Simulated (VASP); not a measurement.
# Fe (Fmmm) in VASP: a series of runs, part 2 of 2

VASP 6.6.1.

## 4. Single point, r2SCAN, collinear spin, typed start

This run uses another cell than the first one, of 12.17 Å³/atom, 0.969 times its volume.

Contents of POSCAR:

```
Fe
1.0
    2.4153734936      0.0000000000      0.0000000000
    1.2012560615      2.3586740141      0.0000000000
    0.0072576999     -0.0001609533      4.2730867543
Fe
2
Direct
    0.8630046300      0.7705153400      0.7500009000
    0.1369953700      0.2294846600      0.2499990900
```

Contents of INCAR.step1:

```
SYSTEM = Fe
ALGO     = Normal         ! electronic algorithm
EDIFF    = 1E-4           ! SCF threshold, eV
ENCUT    = 520            ! plane-wave cutoff, eV
GGA      = PE             ! functional
ISMEAR   = 0              ! smearing method
ISPIN    = 2              ! spin polarisation
LASPH    = .TRUE.         ! aspherical terms in the spheres
LCHARG   = .FALSE.        ! write CHGCAR
LMAXMIX  = 4              ! l up to which the mixer works
LREAL    = .FALSE.        ! projectors in reciprocal space
LWAVE    = .TRUE.         ! write WAVECAR
MAGMOM   = 4 4            ! initial moments
NBANDS   = 19             ! bands
NELM     = 150            ! most SCF steps
PREC     = Accurate       ! precision mode
SIGMA    = 0.1            ! smearing width, eV
```

Contents of INCAR.step2:

```
SYSTEM = Fe
ALGO     = Normal         ! electronic algorithm
EDIFF    = 1E-6           ! SCF threshold, eV
ENCUT    = 520            ! plane-wave cutoff, eV
ISIF     = 2              ! what is computed and relaxed
ISMEAR   = 0              ! smearing method
ISPIN    = 2              ! spin polarisation
ISTART   = 1            
LASPH    = .TRUE.         ! aspherical terms in the spheres
LCHARG   = .FALSE.        ! write CHGCAR
LMAXMIX  = 4              ! l up to which the mixer works
LMIXTAU  = .TRUE.       
LORBIT   = 11             ! projections on sites
LREAL    = .FALSE.        ! projectors in reciprocal space
LWAVE    = .FALSE.        ! write WAVECAR
MAGMOM   = 4 4            ! initial moments
METAGGA  = R2SCAN         ! meta-GGA
NBANDS   = 19             ! bands
NELM     = 150            ! most SCF steps
PREC     = Accurate       ! precision mode
SIGMA    = 0.1            ! smearing width, eV
```

Contents of KPOINTS:

```
k-points
0
G
  8 8 4
  0 0 0
```

Potentials or basis: VASP PAW PBE potentials, release 64 (Fe).

Started as:

```console
> cat potpaw_PBE.64/Fe/POTCAR > POTCAR
> cp INCAR.step1 INCAR
> mpirun -np 1 vasp_std > vasp.out
> cp INCAR.step2 INCAR
> mpirun -np 1 vasp_std > vasp.out
```

OUTCAR:

```text
SYSTEM = Fe
   EDIFF = 1E-6
   ENCUT = 520
   ISIF = 2
   ISMEAR = 0
   ISPIN = 2
   ISTART = 1
   LASPH = .TRUE.
   LORBIT = 11
   LREAL = .FALSE.
   METAGGA = R2SCAN
   NELM = 150
   PREC = Accurate

 ion  position               nearest neighbor table
   1  0.863  0.771  0.750-   2 2.49   2 2.49   2 2.68   2 2.68   2 2.68   2 2.69
   2  0.137  0.229  0.250-   1 2.49   1 2.49   1 2.68   1 2.68   1 2.68   1 2.69

  LATTYP: Found a triclinic cell.
 ALAT       =     2.4153734936
 B/A-ratio  =     1.0958772326
 C/A-ratio  =     1.7691230496
 COS(alpha) =     0.0007372433
 COS(beta)  =     0.0016984653
 COS(gamma) =     0.4538260193

  Lattice vectors:

 A1 = (   2.4153734936,   0.0000000000,   0.0000000000)
 A2 = (   1.2012560615,   2.3586740141,   0.0000000000)
 A3 = (   0.0072576999,  -0.0001609533,   4.2730867543)

Analysis of symmetry for initial positions (statically):
=====================================================================
 Subroutine PRICEL returns:
 Original cell was already a primitive cell.

 Routine SETGRP: Setting up the symmetry group for a
 triclinic supercell.

[... 721 lines left out ...]
 spin component 2

 k-point     1 :       0.0000    0.0000    0.0000
  band No.  band energies     occupation
      1      -3.6605      1.00000
      2       1.6617      1.00000
      3       4.5587      1.00000
      4       4.7575      1.00000
      5       4.8673      1.00000
      6       6.1686      0.00000
[... 517 lines left out ...]
     18      26.2242      0.00000
     19      27.2586      0.00000

 [... further k-points ...]
[... 5 lines left out ...]
  --------------------------------------------------------------------------------------
  -------------------------------------------------------------------------------------
  Total       -0.1296080     -0.5115866     -0.0601745     -0.0139418      0.0003627      0.0032442
  in kB       -8.5299913    -33.6694338     -3.9603068     -0.9175614      0.0238709      0.2135104
  external PRESSURE =     -15.3865773 kB  Pullay stress =       0.0000000 kB

 VOLUME and BASIS-vectors are now :
 -----------------------------------------------------------------------------
  energy-cutoff  :      520.00
  volume of cell :       24.34
      direct lattice vectors                 reciprocal lattice vectors
     2.415373494  0.000000000  0.000000000     0.414014645 -0.210854743 -0.000711133
     1.201256062  2.358674014  0.000000000     0.000000000  0.423967023  0.000015969
     0.007257700 -0.000160953  4.273086754     0.000000000  0.000000000  0.234022864

 POSITION                                       TOTAL-FORCE (eV/Angst)
 -----------------------------------------------------------------------------------
      3.01551      1.81727      3.20482        -0.022121     -0.020639      0.000158
      0.60838      0.54124      1.06827         0.022121      0.020639     -0.000158
 -----------------------------------------------------------------------------------
    total drift:                                0.000000     -0.000000      0.000001

  FREE ENERGIE OF THE ION-ELECTRON SYSTEM (eV)
  ---------------------------------------------------
  free  energy   TOTEN  =       -28.4974321160 eV

  energy  without entropy=      -28.4908058466  energy(sigma->0) =      -28.49411898

 total charge

# of ion       s       p       d       tot
------------------------------------------
    1        0.476   0.519   6.157   7.151
    2        0.476   0.519   6.157   7.151
--------------------------------------------------
tot          0.951   1.038  12.313  14.302

 magnetization (x)

# of ion       s       p       d       tot
------------------------------------------
    1       -0.007  -0.081   2.897   2.808
    2       -0.007  -0.081   2.897   2.808
--------------------------------------------------
tot         -0.015  -0.163   5.794   5.616
```

OSZICAR.step1:

```text
N       E                     dE             d eps       ncg     rms          rms(c)
DAV:   1     0.792424954022E+02    0.79242E+02   -0.72342E+03 10360   0.107E+03
DAV:   2    -0.137232660616E+02   -0.92966E+02   -0.83021E+02 10092   0.201E+02
DAV:   3    -0.171354104869E+02   -0.34121E+01   -0.32977E+01 11146   0.499E+01
DAV:   4    -0.171624942001E+02   -0.27084E-01   -0.27072E-01 11091   0.414E+00
DAV:   5    -0.171628012174E+02   -0.30702E-03   -0.30701E-03 11124   0.407E-01    0.158E+01
DAV:   6    -0.162438324590E+02    0.91897E+00   -0.64717E+00 10994   0.494E+01    0.793E+00
DAV:   7    -0.161794534668E+02    0.64379E-01   -0.56279E-01 11797   0.129E+01    0.500E+00
DAV:   8    -0.161703395649E+02    0.91139E-02   -0.19416E-02 12675   0.988E-01    0.213E+00
DAV:   9    -0.161563905159E+02    0.13949E-01   -0.57945E-03 13707   0.911E-01    0.438E-01
DAV:  10    -0.161573101182E+02   -0.91960E-03   -0.21791E-03 13099   0.529E-01    0.869E-02
DAV:  11    -0.161573429445E+02   -0.32826E-04   -0.98836E-05  8499   0.130E-01
   1 F= -.16157343E+02 E0= -.16152258E+02  d E =-.101690E-01  mag=     5.1436
```

Run time: 3.6 min. Hardware: 1 thread of Intel Xeon Platinum 8488C (Sapphire Rapids), shared host; peak memory 0.21 GiB.

Results:

```yaml
Free_energy: -28.4974 eV
Pressure: -1.5 GPa
Largest_force: 0.030 eV/Å
Band_gap_on_the_k_mesh: none (metal or under the smearing width)
Net_moment: 5.51 μB per cell
Site_moments: Fe +2.81 μB
Valence_electrons_inside_the_program's_atomic_spheres: Fe 7.15
```

Forces on the atoms (eV/Å):
```
Fe  -0.022 -0.021  0.000
Fe   0.022  0.021  0.000
```

Stress tensor (GPa, compression positive):
```
-0.85 -0.09  0.02
-0.09 -3.37  0.00
 0.02  0.00 -0.40
```

Caveat: the k mesh is coarse (spacing up to 0.37 Å⁻¹), so the values aren't converged; the PAW data sets were made with another functional, which shifts forces and pressure a little.

## 5. Overview

| cell | k mesh | gap on the mesh (eV) | pressure (GPa) | moment (μB) | largest force (eV/Å) |
| --- | --- | --- | --- | --- | --- |
| Fmmm, 12.56 Å³/atom | 8 × 8 × 8 | none | -0.5 | 5.58 | 0.02 |
| Cmce, 12.31 Å³/atom | 6 × 6 × 4 | none | 24.7 | 10.56 | 7.04 |
| P-1, 12.17 Å³/atom | 8 × 8 × 4 | none | -1.5 | 5.51 | 0.03 |

Alike in all rows: task single point; level r2SCAN; potentials or basis VASP PAW PBE potentials, release 64 (Fe); spin collinear, typed start; cutoff (eV) 520; smearing gaussian 0.1 eV; the mesh is coarse, so values aren't converged.

Caveats: all runs use coarse meshes; the PAW data sets were made with another functional, which shifts forces and pressure a little (some runs); so large a pressure means that the cell lies far from this level's equilibrium, or that cutoff or potentials fall short (some runs); the potentials were made for another functional, which shifts forces and pressure (some runs).

Total energies depend on the potentials used, so only differences within one code and one set of settings carry meaning.
